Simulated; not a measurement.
## Density of states of LiPd

Space group Pm-3m (No. 221). a = 2.986 Å, b = 2.986 Å, c = 2.986 Å, α = 90.00°, β = 90.00°, γ = 90.00°
| atom | site | symmetry | x | y | z |
| --- | --- | --- | --- | --- | --- |
| Li | 1a | m-3m | 0.0000 | 0.0000 | 0.0000 |
| Pd | 1b | m-3m | 0.5000 | 0.5000 | 0.5000 |

The runs use the primitive cell with vectors (2.986, 0.000, 0.000), (0.000, 2.986, 0.000), (0.000, 0.000, 2.986) Å, to which the k mesh refers.

The geometry is COD entry 1538004, unchecked; take it as a test cell.

Spin polarisation is left out, and whether a magnetic state lies lower isn't shown here.

Level of theory: DFT, LDA, all-electron LAPW, scalar-relativistic.

Sampling and basis: a Γ-centred 12×12×12 k mesh, Fermi–Dirac smearing of 0.03 eV, basis error target 0.25 meV/atom, no spin polarisation.

States per eV and cell, averaged over 0.4 eV, from -5.4 to 6.0 eV, with energies (bin centres) from the Fermi level; empty bins are left out. The partial columns, the largest 2 alone, are projections on Löwdin-orthogonalised atomic shells (those that the program's projection atoms carry: the occupied ones and, for some elements, an empty d or f shell; other empty shells have no column), summed over atoms of an element. Weights on diffuse s and p shells depend on that basis and aren't pure angular character.

| E (eV) | total | Pd 4d | Li 2s |
| --- | --- | --- | --- |
| -5.3 | 0.01 | 0.00 | 0.01 |
| -4.9 | 0.13 | 0.00 | 0.11 |
| -4.5 | 0.26 | 0.03 | 0.21 |
| -4.1 | 0.55 | 0.19 | 0.30 |
| -3.7 | 0.75 | 0.37 | 0.29 |
| -3.3 | 2.66 | 2.25 | 0.29 |
| -2.9 | 4.40 | 4.08 | 0.22 |
| -2.5 | 3.40 | 3.21 | 0.10 |
| -2.1 | 2.90 | 2.73 | 0.09 |
| -1.7 | 3.79 | 3.67 | 0.06 |
| -1.3 | 3.86 | 3.65 | 0.16 |
| -0.9 | 3.06 | 2.83 | 0.17 |
| -0.5 | 1.13 | 0.82 | 0.25 |
| -0.1 | 0.77 | 0.43 | 0.29 |
| 0.3 | 0.47 | 0.10 | 0.30 |
| 0.7 | 0.43 | 0.07 | 0.26 |
| 1.1 | 0.39 | 0.05 | 0.19 |
| 1.5 | 0.53 | 0.08 | 0.12 |
| 1.9 | 0.63 | 0.09 | 0.09 |
| 2.3 | 0.61 | 0.06 | 0.10 |
| 2.7 | 0.57 | 0.04 | 0.09 |
| 3.1 | 0.54 | 0.03 | 0.08 |
| 3.5 | 0.52 | 0.03 | 0.06 |
| 3.9 | 0.49 | 0.02 | 0.04 |
| 4.3 | 0.45 | 0.02 | 0.03 |
| 4.7 | 0.41 | 0.01 | 0.02 |
| 5.1 | 0.36 | 0.01 | 0.01 |
| 5.5 | 0.30 | 0.01 | 0.01 |
| 5.9 | 0.25 | 0.00 | 0.00 |

**Question.** Where is the centre of the filled Pd 4d states between -14 eV and the top of the filled states?

**Answer.** -2.03 eV from the Fermi level.

Timing: the run behind this (2 atoms in its input) took 20 s of wall time on one thread of Arm Neoverse V2, with a peak memory of 0.39 GiB. The command was `dft run input.yaml --threads 1 --pin off --max-ram 3072MiB --backend cpu --events-out ev --progress --plain --runs-dir out`. The host was shared with other jobs. The program was a development build.
